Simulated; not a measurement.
Density of states of In$_{2}$Bi (P6_3/mmc, a = 5.536 Å, b = 5.536 Å, c = 6.743 Å, α = 90.00°, β = 90.00°, γ = 120.00°), in states per eV and primitive cell, averaged over bins of 0.3 eV. Level of theory: DFT PBE, scalar-relativistic, plane waves, PAW.

Plane waves to 420 eV, a k mesh through Γ of 9×9×6 on the computed 6-atom cell and Gaussian smearing (0.10 eV); no spin polarisation.

The cell is relaxed at this level. The states (both spins) are summed by tetrahedra on a 14×14×9 mesh at the self-consistent density. Energies are bin centres; the table starts no lower than −8 eV and ends at 6 eV, or lower where the solved bands end.

It is a metal at this level.

```tsv
E − E_F (eV)	total	In 5p	Bi 6p	In 5s	Bi 6s
-6.60	2.74	0.54	0.68	1.39	0.11
-6.30	2.90	0.54	0.76	1.43	0.16
-6.00	2.72	0.44	0.69	1.35	0.22
-5.70	2.99	0.48	0.69	1.51	0.29
-5.40	2.78	0.52	0.60	1.42	0.22
-5.10	1.32	0.34	0.28	0.65	0.04
-4.80	1.52	0.40	0.28	0.79	0.04
-4.50	2.29	0.59	0.39	1.22	0.06
-4.20	2.22	0.58	0.35	1.20	0.07
-3.90	2.65	0.61	0.36	1.58	0.08
-3.60	1.36	0.35	0.21	0.77	0.03
-3.30	1.22	0.44	0.32	0.43	0.02
-3.00	2.05	0.89	0.71	0.41	0.02
-2.70	2.51	1.10	0.94	0.41	0.04
-2.40	3.23	1.38	1.29	0.47	0.05
-2.10	3.95	1.58	1.62	0.63	0.07
-1.80	3.06	1.14	1.29	0.52	0.07
-1.50	3.84	1.22	1.77	0.73	0.06
-1.20	3.96	1.16	2.01	0.67	0.06
-0.90	3.39	1.00	1.67	0.60	0.06
-0.60	3.32	0.97	1.64	0.58	0.08
-0.30	2.57	0.84	1.18	0.43	0.07
0.00	2.90	1.34	0.89	0.50	0.10
0.30	3.13	1.35	0.98	0.61	0.11
0.60	2.97	1.41	0.84	0.55	0.09
0.90	2.52	1.25	0.65	0.48	0.06
1.20	3.72	2.07	0.85	0.56	0.10
1.50	2.96	1.77	0.70	0.28	0.08
1.80	3.72	2.41	0.74	0.31	0.08
2.10	4.39	2.72	0.97	0.40	0.08
2.40	3.59	2.24	0.81	0.30	0.05
2.70	4.14	2.46	1.05	0.34	0.06
3.00	3.30	1.97	0.81	0.25	0.04
3.30	4.34	2.54	1.06	0.33	0.07
3.60	3.39	2.10	0.75	0.20	0.04
3.90	3.78	2.30	0.83	0.20	0.05
4.20	4.41	2.79	0.90	0.21	0.05
4.50	4.26	2.67	0.88	0.13	0.04
4.80	4.48	2.92	0.81	0.14	0.05
5.10	4.09	2.61	0.67	0.12	0.03
5.40	5.26	3.29	0.74	0.15	0.04
5.70	4.23	2.65	0.58	0.10	0.02
```

The columns after the total are the Löwdin projections on the occupied valence shells of the potentials. The rest of the total lies in shells that are empty in the free atom, which aren't projected, and between the atoms.

Spin-orbit coupling is left out, which matters for the bands of heavy elements.

Cost: 1 run of about 2.4 core-minutes, on Arm Neoverse V2 (shared hosts).